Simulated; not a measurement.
**Varying the input for ZnFe$_{3}$C**

All trials start from this input:

```yaml
crystal:
  lattice:
    - [3.77289, 0.0, 0.0]
    - [0.0, 3.77289, 0.0]
    - [0.0, 0.0, 3.77289]
  atoms:
    - { symbol: Zn, position: [0.0, 0.0, 0.0] }
    - { symbol: Fe, position: [0.5, 0.0, 0.5], spin: 4.0 }
    - { symbol: Fe, position: [0.0, 0.5, 0.5], spin: 4.0 }
    - { symbol: Fe, position: [0.5, 0.5, 0.0], spin: 4.0 }
    - { symbol: C, position: [0.5, 0.5, 0.5] }
basis:
  ecutwfc: 420
kpoints:
  mp_grid: { grid: [4, 4, 4] }
hamiltonian:
  xc: pbe
scf:
  occupations: { method: gaussian, width: 0.1 }
  lower_state_search: "off"
output:
  forces: true
  stress: true
  eigenvalues: true
  populations: true
magnetization:
  spin_polarized: true
```

Command:

```bash
dft run input.yaml --threads 1 --pin off --max-ram 1331MiB --backend cpu --events-out ev --progress --plain --runs-dir out
```

The run converges in 14 SCF iterations on 10 irreducible k-points: pressure -0.95 GPa, no gap, cell moment 4.12 μB.

Settings here are deliberately varied, not converged. Each trial's input is given as a difference from the reference's; energies are extrapolated to zero smearing where there is one, and pressure is positive in compression.

Question: Trial 1 (atoms moved):

```diff
 crystal:
   atoms:
-    - { symbol: Zn, position: [0.0, 0.0, 0.0] }
-    - { symbol: Fe, position: [0.5, 0.0, 0.5], spin: 4.0 }
-    - { symbol: Fe, position: [0.0, 0.5, 0.5], spin: 4.0 }
-    - { symbol: Fe, position: [0.5, 0.5, 0.0], spin: 4.0 }
-    - { symbol: C, position: [0.5, 0.5, 0.5] }
+    - { symbol: Zn, position: [0.0056121551, -0.0001510631, 0.0039131209] }
+    - { symbol: Fe, position: [0.4947573683, 0.007290162, 0.4964086342], spin: 1.49 }
+    - { symbol: Fe, position: [-0.0031772568, 0.4936604582, 0.4960763722], spin: 1.49 }
+    - { symbol: Fe, position: [0.4935373102, 0.5049722019, 0.0101682814], spin: 1.49 }
+    - { symbol: C, position: [0.5007063599, 0.4993365249, 0.4941395078], spin: -0.14 }
 basis:
-  ecutwfc: 420
+  ecutwfc: "21 Ry"
 kpoints:
-  mp_grid: { grid: [4, 4, 4] }
+  mp_grid: { grid: [2, 2, 2], shift: [0.5, 0.5, 0] }
 scf:
-  occupations: { method: gaussian, width: 0.1 }
+  occupations: { method: fermi_dirac, width: 0.19 }
 output:
-  forces: true
+  forces: false
```

How does this run end?

Answer: The run converges in 26 SCF iterations on 4 irreducible k-points: energy 525 meV per atom above the reference, pressure 1.83 GPa, no gap, cell moment 4.20 μB. It warns that the cutoff lies under the recommended one, 420 eV for these potentials.

Run times: of two timed runs behind this (PBE single point; inputs of 5 atoms), the shorter took 9.8 s of wall time and the longer 10 s, on one thread (processor not recorded). The program was a development build.
